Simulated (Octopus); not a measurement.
# K2S (Fm-3m) in Octopus: reference runs

Reference runs on K2S: the cell as given.

All numbers are computed with Octopus 16.4; they aren't measurements. Logs are shortened: lines on timing, memory, paths and dates and some standing lists are left out, and cuts for length are marked.

### Step 1. The structure

It takes space group Fm-3m (No. 225, cubic). The conventional cell has a = 7.414 Å, b = 7.414 Å, c = 7.414 Å, α = 90.00°, β = 90.00°, γ = 90.00°. K (site symmetry -43m) is surrounded by 4 S at 3.21 Å. Around S (site symmetry m-3m) lie 8 K at 3.21 Å.

The cell is a database's computed one.

### Step 2. Single point, PBEsol

inp

```
CalculationMode = gs
UnitsOutput = eV_Angstrom
PeriodicDimensions = 3
ExperimentalFeatures = yes
PseudopotentialSet = pseudodojo_pbesol
%LatticeParameters
 1*angstrom | 1*angstrom | 1*angstrom
%
%LatticeVectors
 0 | 3.7069394613 | 3.7069394613
 3.7069394613 | 0 | 3.7069394613
 3.7069394613 | 3.7069394613 | 0
%
%ReducedCoordinates
 "K" | 0.25 | 0.25 | 0.25
 "K" | 0.75 | 0.75 | 0.75
 "S" | 0 | 0 | 0
%
%Spacing
 0.14168660*angstrom | 0.14168660*angstrom | 0.14168660*angstrom
%
DerivativesOrder = 8
%KPointsGrid
 6 | 6 | 6
%
KPointsUseSymmetries = yes
XCFunctional = gga_x_pbe_sol + gga_c_pbe_sol
SmearingFunction = fermi_dirac
Smearing = 0.05*eV
ExtraStates = 7
Eigensolver = chebyshev_filter
ConvRelDens = 3e-7
MaximumIter = 120
```

Potentials or basis: pseudodojo_pbesol (PseudoDojo 0.4, PBEsol).

Run with:

```
$ OMP_NUM_THREADS=1 octopus > out.log
```

out.log:

```text
Running octopus

[... 13 lines left out ...]

Input: [AllElectronType = no]
Input: [PseudopotentialSet = pseudodojo_pbesol]
Reading Coordinates from ReducedCoordinates block

****************************** Species *******************************
  Species 'K'
    type             : pseudopotential
    file             : 'K.upf'
    file format      : UPF2
    valence charge   : 9.0
    atomic number    :  19
    form on file     : kleinman-bylander
    lmax             : 2
    llocal           : -1
    projectors per l : 2
    total projectors : 6
    application form : kleinman-bylander
    orbitals         :  5
    bound orbitals   :  5

  Species 'S'
    type             : pseudopotential
    file             : 'S.upf'
    file format      : UPF2
    valence charge   : 6.0
    atomic number    :  16
    form on file     : kleinman-bylander
    lmax             : 2
    llocal           : -1
    projectors per l : 2
    total projectors : 6
    application form : kleinman-bylander
    orbitals         :  4
    bound orbitals   :  4

**********************************************************************

***************************** Symmetries *****************************
Space group No.  225
International: Fm-3m
Schoenflies: Oh^5
Info: The system has    48 symmorphic symmetries that can be used.
  Index                Rotation matrix                      Fractional translations
    1 :     1   0   0     0   1   0     0   0   1      0.000000    0.000000    0.000000
    2 :    -1   0   0     0  -1   0     0   0  -1      0.000000    0.000000    0.000000
    3 :     1   0  -1     1   0   0     1  -1   0      0.000000    0.000000    0.000000
    4 :    -1   0   1    -1   0   0    -1   1   0      0.000000    0.000000    0.000000
    5 :     0   1  -1     1   0  -1     0   0  -1      0.000000    0.000000    0.000000
    6 :     0  -1   1    -1   0   1     0   0   1      0.000000    0.000000    0.000000
[... 40 lines left out ...]
   47 :     0   1  -1    -1   1   0     0   1   0      0.000000    0.000000    0.000000
   48 :     0  -1   1     1  -1   0     0  -1   0      0.000000    0.000000    0.000000
Info: The system also has     0 nonsymmorphic symmetries (not used for electrons).
**********************************************************************

Input: [CurvMethod = curv_affine]
Input: [DerivativesStencil = stencil_stargeneral]

****************************** Lattice *******************************
  Lattice Vectors [A]
    0.000000    3.706939    3.706939
    3.706939    0.000000    3.706939
    3.706939    3.706939    0.000000
  Cell volume =           101.8771 [A^3]
  Reciprocal-Lattice Vectors [A^-1]
   -0.847490    0.847490    0.847490
    0.847490   -0.847490    0.847490
    0.847490    0.847490   -0.847490
  Cell angles [degree]
    alpha =   60.000
    beta  =   60.000
    gamma =   60.000
**********************************************************************

Checking if the generated full k-point grid is symmetric

    16 k-points generated from parameters :
 ---------------------------------------------------
    n =    6    6    6

    s1  =  0.00  0.00  0.00

   index |      weight  |             coordinates              |
       1 |     0.004630 |    0.000000    0.000000    0.000000  |
       2 |     0.037037 |    0.166667    0.000000    0.000000  |
       3 |     0.027778 |    0.166667    0.166667    0.000000  |
       4 |     0.055556 |   -0.166667    0.166667    0.000000  |
       5 |     0.111111 |   -0.166667    0.166667    0.166667  |
       6 |     0.037037 |    0.333333    0.000000    0.000000  |
[... 8 lines left out ...]
      15 |     0.055556 |   -0.333333    0.500000    0.166667  |
      16 |     0.013889 |    0.500000    0.500000    0.000000  |

Input: [SmearingFunction = fermi_dirac]
Input: [SymmetrizeDensity = yes]

******************************* States *******************************
[... 74 lines left out ...]
Info: Could not find 'restart/gs' directory for restart.
[... 18 lines left out ...]
** Warning:
**   Cannot do LCAO for all states because there are not enough atomic orbitals.
**   Required: 19. Available: 14. 5 orbitals will be randomized.

Info: Unnormalized total charge =     25.452169
Info: Renormalized total charge =     24.000000
Info: Setting up Hamiltonian.
Info: Performing initial LCAO calculation with     14 orbitals.
Info: Getting Hamiltonian matrix elements.

Eigenvalues [eV]
 #st  Spin   Eigenvalue      Occupation
#k =       1, k = (  0.000000,  0.000000,  0.000000)
   1   --   -31.456738       2.000000
   2   --   -31.389682       2.000000
   3   --   -14.783638       2.000000
   4   --   -14.771437       2.000000
   5   --   -14.771437       2.000000
   6   --   -14.583977       2.000000
   7   --   -14.570492       2.000000
   8   --   -14.570492       2.000000
   9   --   -12.469281       2.000000
  10   --    -2.240054       2.000000
  11   --    -2.238273       2.000000
  12   --    -2.238273       2.000000
  13   --     1.943749       1.536083
  14   --    57.304664       0.000000
#k =       2, k = (  0.166667,  0.000000,  0.000000)
   1   --   -31.397401       2.000000
   2   --   -31.340744       2.000000
   3   --   -14.589111       2.000000
   4   --   -14.578161       2.000000
   5   --   -14.454983       2.000000
   6   --   -14.387143       2.000000
   7   --   -14.374952       2.000000
   8   --   -14.301665       2.000000
   9   --   -12.379667       2.000000
  10   --    -2.045828       2.000000
  11   --    -2.029219       2.000000
  12   --    -2.027650       2.000000
  13   --     2.416884       0.000514
  14   --    57.516424       0.000000
[... 14 further k-points ...]
Fermi energy =     2.003613 eV
Generating random wavefunctions for states       15 and above
Orthogonalizing wavefunctions.
Info: Ground-state restart information will be written to 'restart/gs'.
Info: SCF using complex wavefunctions.
Info: Starting SCF iteration.

** Warning:
**   Symmetrization discrepancy ratio (scalar) =  8.95177E-03

*********************** SCF CYCLE ITER #    1 ************************
 etot  = -2.03121038E+03 abs_ev   =  3.48E+01 rel_ev   =  1.02E-01
 ediff =        7.46E+01 abs_dens =  6.28E+00 rel_dens =  2.62E-01
Matrix vector products: 400
Converged eigenvectors: 0

#  State  KPoint  Eigenvalue [eV]  Occupation    Error
      1       1      -31.478695    2.000000   ( 3.6E-05)
      1       2      -31.473931    2.000000   ( 6.0E-05)
      1       3      -31.472742    2.000000   ( 1.0E-04)
      1       4      -31.466869    2.000000   ( 1.6E-04)
      1       5      -31.463679    2.000000   ( 1.8E-04)
      1       6      -31.461069    2.000000   ( 1.8E-04)
      1      10      -31.460796    2.000000   ( 3.1E-04)
      1       9      -31.455082    2.000000   ( 3.6E-04)
[... 23 lines left out ...]
     19      16        9.370673    0.000000   ( 1.1E-01)
     19      11        9.424901    0.000000   ( 1.3E-01)
     19       9        9.437803    0.000000   ( 1.2E-01)
     18       3        9.445094    0.000000   ( 1.3E-01)
     19       2        9.732026    0.000000   ( 1.3E-01)
     19       3       10.291257    0.000000   ( 1.2E-01)
     19      10       10.610142    0.000000   ( 1.4E-01)
     19       1       13.128180    0.000000   ( 1.5E-02)

Density of states:

--------------------------%-------------------------------------------
--------------------------%-------------------------------------------
--------------------------%-------------------------------------------
--------------------------%-------------------------------------------
--------------------------%-------------------------------------------
--------------------------%------------------%------------------------
--------------------------%------------------%------------------------
%-------------------------%------------------%------------------------
%-------------------------%---%--------------%-----------%------------
%-------------------------%---%--------------%--------%-%%%%%%%%------
                                                ^

Fermi energy =    -0.712909 eV

**********************************************************************

** Warning:
**   Symmetrization discrepancy ratio (scalar) =  1.24737E-02

*********************** SCF CYCLE ITER #    2 ************************
 etot  = -1.98180539E+03 abs_ev   =  2.90E+01 rel_ev   =  9.25E-02
 ediff =        1.82E+00 abs_dens =  1.18E+00 rel_dens =  4.92E-02
Matrix vector products: 400
Converged eigenvectors: 0
[... 187 lines left out ...]
*********************** SCF CYCLE ITER #   18 ************************
 etot  = -1.93551634E+03 abs_ev   =  5.79E-05 rel_ev   =  2.05E-07
 ediff =        4.58E-06 abs_dens =  3.53E-06 rel_dens =  1.47E-07
Matrix vector products: 400
Converged eigenvectors: 122

#  State  KPoint  Eigenvalue [eV]  Occupation    Error
      1       1      -28.821054    2.000000   ( 1.0E-08)
      1       2      -28.815213    2.000000   ( 1.3E-08)
      1       3      -28.813753    2.000000   ( 1.3E-08)
      1       4      -28.806555    2.000000   ( 1.3E-08)
      1       5      -28.802640    2.000000   ( 1.0E-08)
      1       6      -28.799456    2.000000   ( 1.3E-08)
      1      10      -28.799087    2.000000   ( 1.3E-08)
      1       9      -28.792101    2.000000   ( 1.0E-08)
[... 23 lines left out ...]
     19      16        8.270301    0.000000   ( 3.6E-02)
     19      11        8.288804    0.000000   ( 2.3E-02)
     19       5        8.317301    0.000000   ( 2.7E-02)
     19       9        8.341972    0.000000   ( 2.7E-02)
     19       8        8.386951    0.000000   ( 2.5E-02)
     19      13        8.469389    0.000000   ( 2.6E-02)
     19      14        8.475451    0.000000   ( 2.5E-02)
     19       1        8.505076    0.000000   ( 7.2E-03)

Density of states:

------------------------------%---------------------------------------
------------------------------%---------------------------------------
------------------------------%---------------------------------------
------------------------------%%--------------------------------------
%-----------------------------%%--------------------------------------
%-----------------------------%%---------------------%----------------
%-----------------------------%%---------------------%-------------%--
%-----------------------------%%----%----------------%----------%%-%--
%-----------------------------%%----%----------------%%------%--%%-%%%
%-----------------------------%%----%----------------%%-----%%-%%%%%%%
                                                        ^

Fermi energy =     1.374976 eV

**********************************************************************

Info: SCF converged in   18 iterations

** Warning:
**   Some of the states are not fully converged!

Info: Number of matrix-vector products:       7200
Info: Finished writing information to 'restart/gs'.

Octopus emitted 21 warnings.
```

Wall time 6.4 min (1 thread of Arm Neoverse V1, shared host); peak memory 0.85 GiB.

What came out:

```
Free energy            : -1935.5164 eV
Band gap on the k mesh : 2.27 eV, indirect (least direct gap 2.47 eV)
```
